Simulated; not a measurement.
## Ba₂H₆Pt: do the settings matter for the field gradients?

This input was run with an electronic-structure code:

```yaml
crystal:
  lattice:
    - [7.29643637, -3.01172773, 0.0]
    - [7.29643637, 3.01172773, 0.0]
    - [0.0, 0.0, 6.02245143]
  atoms:
    - { symbol: Ba, position: [0.14145944, 0.14145944, 0.5] }
    - { symbol: Ba, position: [0.64145944, 0.64145944, 0.0] }
    - { symbol: Ba, position: [0.85854056, 0.85854056, 0.5] }
    - { symbol: Ba, position: [0.35854056, 0.35854056, 0.0] }
    - { symbol: H, position: [0.49945195, 0.00054805, 0.75] }
    - { symbol: H, position: [0.00054805, 0.49945195, 0.25] }
    - { symbol: H, position: [0.50054805, 0.99945195, 0.25] }
    - { symbol: H, position: [0.99945195, 0.50054805, 0.75] }
    - { symbol: H, position: [0.3865431, 0.3865431, 0.5] }
    - { symbol: H, position: [0.8865431, 0.8865431, 0.0] }
    - { symbol: H, position: [0.6134569, 0.6134569, 0.5] }
    - { symbol: H, position: [0.1134569, 0.1134569, 0.0] }
    - { symbol: H, position: [0.69650851, 0.30349149, 0.69437429] }
    - { symbol: H, position: [0.30349149, 0.69650851, 0.30562571] }
    - { symbol: H, position: [0.80349149, 0.19650851, 0.19437429] }
    - { symbol: H, position: [0.19650851, 0.80349149, 0.80562571] }
    - { symbol: Pt, position: [0.5, 0.5, 0.5] }
    - { symbol: Pt, position: [0.0, 0.0, 0.0] }
kpoints:
  mp_grid: { grid: [6, 6, 5] }
scf:
  occupations: { method: fermi_dirac, width: 0.05 }
  initial_density: { chi_scale: 0.0 }
hamiltonian:
  xc: pbe
  pseudopotentials: { kind: paw }
output:
  forces: true
  stress: true
  populations: true
  efg:
    quadrupole_moments_barn: { Ba: 0.236, H: 0.00285783 }
    contact_densities: true
basis:
  ecutwfc: "300 eV"
```

It converged. Of its output the block on the nuclei alone is shown, without the SCF iterations, energies, forces and stress (one atom of each set):

```
--- PAW observables at the nuclei: V_zz in 10²¹ V/m², potentials from the cell's mean, atoms counted from 1 ---
  atom   1  Ba V_zz =    +1.291571   η = 0.0959   by run symmetry: allowed   C_q = +7.3703 MHz
            electrostatic potential = -9622.767984 V   contact ρ = 2065464.433407 e/Å³
  atom   5  H  V_zz =    +0.025877   η = 0.0191   by run symmetry: allowed   C_q = +0.0018 MHz
            electrostatic potential = -46.033597 V   contact ρ = 2.779484 e/Å³
  atom   9  H  V_zz =    +1.178576   η = 0.0255   by run symmetry: allowed   C_q = +0.0814 MHz
            electrostatic potential = -44.234584 V   contact ρ = 2.810880 e/Å³
  atom  13  H  V_zz =    +1.033643   η = 0.0475   by run symmetry: allowed   C_q = +0.0714 MHz
            electrostatic potential = -43.996922 V   contact ρ = 2.764399 e/Å³
  atom  17  Pt V_zz =   +55.468740   η = 0.0951   by run symmetry: allowed
            electrostatic potential = -16110.381581 V   contact ρ = 12084645.786543 e/Å³
```

Q: Can these gradients be trusted, and how do they compare with a run on standard settings?

A: They agree with the standard run. Against the standard input the change is `basis.ecutwfc`: not typed → 300 eV; `scf.initial_density.chi_scale`: not typed → 0.0. A site carries the number of its first atom; V_zz in 10²¹ V/m².

| site | V_zz standard | η standard | V_zz here | η here |
| --- | --- | --- | --- | --- |
| Ba | 1.29 | 0.10 | 1.29 | 0.10 |
| H5 | 0.032 | 0.00 | 0.026 | 0.02 |
| H9 | 1.15 | 0.03 | 1.18 | 0.03 |
| H13 | 1.00 | 0.05 | 1.03 | 0.05 |
| Pt | 55.9 | 0.10 | 55.5 | 0.10 |

The largest change of V_zz is on Pt, from 55.9 to 55.5. In per cent, |V_zz| changes by 0 on Ba, +2 to +3 on H, -1 on Pt (all sites that start above 0.5). SCF iterations: 6 and 8. New warnings: cutoff below recommended. In the changed run the cutoff of 300 eV lies below the one recommended for these PAW files, yet the gradients stay close to the reference.

On the reference run: Spin–orbit coupling is left out, which by the program's warning shifts gradients at and beside heavy atoms such as Pt by some per cent, and by up to a factor of two.

Run times: of two timed runs behind this (inputs of 18 atoms), the shorter took 39 s of wall time and the longer 57 s, on one thread of Arm Neoverse V1. Launch command: `dft run input.yaml --threads 1 --pin off --max-ram 2560MiB --backend cpu --events-out ev --progress --plain --runs-dir out`. The hosts were shared, and the program was a development build.
